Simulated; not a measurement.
# Cu3Pt: strain energy, fitted

Cu3Pt, Pm-3m, a = 3.666 Å. The structure is a COD entry; whether it is the stable form wasn't checked. The program: PBEsol, PAW, 420 eV, Γ-centred 14×14×14 mesh on 4 atoms, Gaussian smearing 0.10 eV; no spin polarisation. Series: equal strain along all axes, cell held, atoms fixed by symmetry; x is the strain in per cent. y is the free energy over the unstrained cell, V0 = 12.322 Å³/atom.

```tsv
x (%)	y (meV/atom)
-6.0	?
-4.0	131.18
-2.0	30.34
0.0	0.00
2.0	25.07
4.0	93.24
6.0	194.33
```

Q: Fit y = c2 x² + c3 x³ to the other rows, turn c2 into a modulus, and predict the missing energy.

A: Least squares on the rows shown. y = 7.0535 x² − 0.27908 x³. In eV per unit strain² c2 is 70.53; the stiffness is B for this strain (E = 9/2 B V0 ε², shape held): 2 × 70.53 × 160.2 / (9 × 12.322) = 204 GPa. At x = -6.0 the fit asked for gives 314.21 meV/atom. The run gave 320.92 meV/atom, so the fit is 6.71 meV/atom too low, 2.1 % of the span of the series, against an rms of 0.96 meV/atom on the fitted rows. The row lies outside the fitted range. With a term in x⁴ added, a fit to the same known rows predicts 322.53 meV/atom, so most of the miss is curvature that the known rows already hold.

Spin–orbit coupling is left out, which can shift energies with elements as heavy as these.

Cost: 7 of the runs behind this (PBEsol single point; inputs of 4 atoms) took 12 to 18 s of wall time each (median 16 s), on one thread of Arm Neoverse V1. Launch command: `dft run input.yaml --threads 1 --pin off --max-ram 2560MiB --backend cpu --events-out ev --progress --plain --runs-dir out`. The hosts were shared, and the program was a development build.
